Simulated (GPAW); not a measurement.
Te2Mo:

```
Te Mo
1.0
     3.51820    0.00000    0.00000
    -1.75910    3.04685    0.00000
     0.00000    0.00000   13.97360
Te Mo
4 2
Direct
  0.66667 0.33333 0.37900
  0.33333 0.66667 0.62100
  0.33333 0.66667 0.87900
  0.66667 0.33333 0.12100
  0.66667 0.33333 0.75000
  0.33333 0.66667 0.25000
```

| Property | Result |
| --- | --- |
| Program | GPAW 26.7.0 |
| Task | relaxation of cell and atoms |
| Functional | PBEsol |
| Potentials or basis | PAW data sets generated in the run's folder for this functional |
| Cutoff | 600 eV |
| Basis | pw |
| k mesh | 5 × 5 × 2 |
| Occupations | fermi-dirac, width 0.05 eV |
| Spin | no spin polarisation |

At the start: pressure -1.7 GPa; volume 24.96 Å³/atom.

Task: How do energy, volume and symmetry change on relaxing?

Result: Over 13 steps the energy falls by 2.5 meV/atom and the volume is 24.41 Å³/atom (-2.2 %); space group P6_3/mmc (No. 194, to 0.05 Å).

The path:
| step | energy change (eV) | largest force (eV/Å) | pressure (GPa) | volume (Å³) |
| --- | --- | --- | --- | --- |
| 1 | 0.0000 | 0.1635 | -1.73 | 149.79 |
| 2 | -0.0041 | 0.1066 | -1.41 | 149.50 |
| 3 | -0.0103 | 0.0768 | -0.32 | 148.47 |
| 4 | -0.0109 | 0.0785 | -0.26 | 148.33 |
| 5 | -0.0150 | 0.0271 | 0.07 | 146.94 |
| 6 | -0.0150 | 0.0084 | 0.00 | 146.93 |
| 7 | -0.0150 | 0.0033 | -0.03 | 146.94 |
| 8 | -0.0151 | 0.0003 | -0.05 | 146.94 |
| 9 | -0.0151 | 0.0076 | -0.08 | 146.91 |
| 10 | -0.0151 | 0.0143 | -0.11 | 146.82 |
| 11 | -0.0152 | 0.0160 | -0.10 | 146.64 |
| 12 | -0.0152 | 0.0091 | -0.05 | 146.50 |
| 13 | -0.0152 | 0.0020 | -0.01 | 146.46 |

Final structure:
```cif
data_structure
_symmetry_space_group_name_H-M 'P 1'
_symmetry_Int_Tables_number 1
_cell_length_a 3.4890
_cell_length_b 3.4890
_cell_length_c 13.8927
_cell_angle_alpha 90.000
_cell_angle_beta 90.000
_cell_angle_gamma 120.000
_cell_volume 146.46
loop_
_atom_site_label
_atom_site_type_symbol
_atom_site_fract_x
_atom_site_fract_y
_atom_site_fract_z
_atom_site_occupancy
Te1 Te 0.66667 0.33333 0.37962 1
Te2 Te 0.33333 0.66667 0.62038 1
Te3 Te 0.33333 0.66667 0.87962 1
Te4 Te 0.66667 0.33333 0.12038 1
Mo1 Mo 0.66667 0.33333 0.75000 1
Mo2 Mo 0.33333 0.66667 0.25000 1
```

Caveat: the k mesh is coarse; the real-space grid changes only in steps as the cell moves; this functional lacks dispersion, which binds the layers, so the pressure and a relaxed spacing across them are unreliable.

Time and hardware: the PBEsol cell relaxation behind this (6 atoms in its input) took 5.8 min (wall time) on one thread of Intel Xeon Platinum 8488C (Sapphire Rapids). The host was shared with other jobs, which can slow a run.
